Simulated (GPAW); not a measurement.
MoS2:

```
Mo S
1.0
     3.22746    0.00000    0.00000
    -1.61373    2.79507    0.00000
     0.00000    0.00000    6.31247
Mo S
1 2
Direct
  0.00000 0.00000 0.50000
  0.66667 0.33333 0.74468
  0.33333 0.66667 0.25532
```

Measurements of this composition are mostly on another form, of space group No. 194.

- Program: GPAW 26.7.0
- Task: relaxation of cell and atoms
- Functional: BLYP
- Dispersion: D3(BJ)
- Potentials or basis: PAW data sets generated in the run's folder for this functional
- Cutoff: 600 eV
- Basis: pw
- k mesh: 9 × 9 × 4
- Occupations: fermi-dirac, width 0.05 eV
- Spin: no spin polarisation

At the start: pressure -0.3 GPa; volume 18.98 Å³/atom.

Problem. How do energy, volume and symmetry change on relaxing?

Solution. Over 13 steps the energy falls by 48.8 meV/atom and the volume is 16.86 Å³/atom (-11.2 %); space group P-3m1 (No. 164, to 0.05 Å).

Step by step:
| step | energy change (eV) | largest force (eV/Å) | pressure (GPa) | volume (Å³) |
| --- | --- | --- | --- | --- |
| 1 | 0.0000 | 0.5783 | -0.29 | 56.94 |
| 2 | -0.0087 | 0.4556 | -0.96 | 56.92 |
| 3 | -0.0320 | 0.0265 | -3.30 | 56.43 |
| 4 | -0.0422 | 0.1536 | -3.64 | 55.87 |
| 5 | -0.0723 | 0.3999 | -3.01 | 53.35 |
| 6 | -0.0879 | 0.3274 | -1.15 | 51.87 |
| 7 | -0.1007 | 0.0516 | 1.24 | 50.99 |
| 8 | -0.1075 | 0.1234 | 2.12 | 50.87 |
| 9 | -0.1189 | 0.2970 | 2.78 | 50.71 |
| 10 | -0.1341 | 0.3632 | 2.62 | 50.49 |
| 11 | -0.1434 | 0.2203 | 1.32 | 50.48 |
| 12 | -0.1460 | 0.0655 | 0.29 | 50.55 |
| 13 | -0.1463 | 0.0070 | 0.00 | 50.58 |

Final structure:
```xyz
3
Lattice="3.2307 0.0000 0.0000 -1.6153 2.7978 0.0000 0.0000 0.0000 5.5958" Properties=species:S:1:pos:R:3 pbc="T T T"
Mo    0.0000    0.0000    2.7979
S     1.6153    0.9326    4.3480
S     0.0000    1.8652    1.2478
```

Caveat: the real-space grid changes only in steps as the cell moves.

Run time: the BLYP+D3(BJ) cell relaxation behind this (3 atoms in its input) took 5.6 min of wall time on one thread of Arm Neoverse V2. The host was shared with other jobs, which can slow a run.
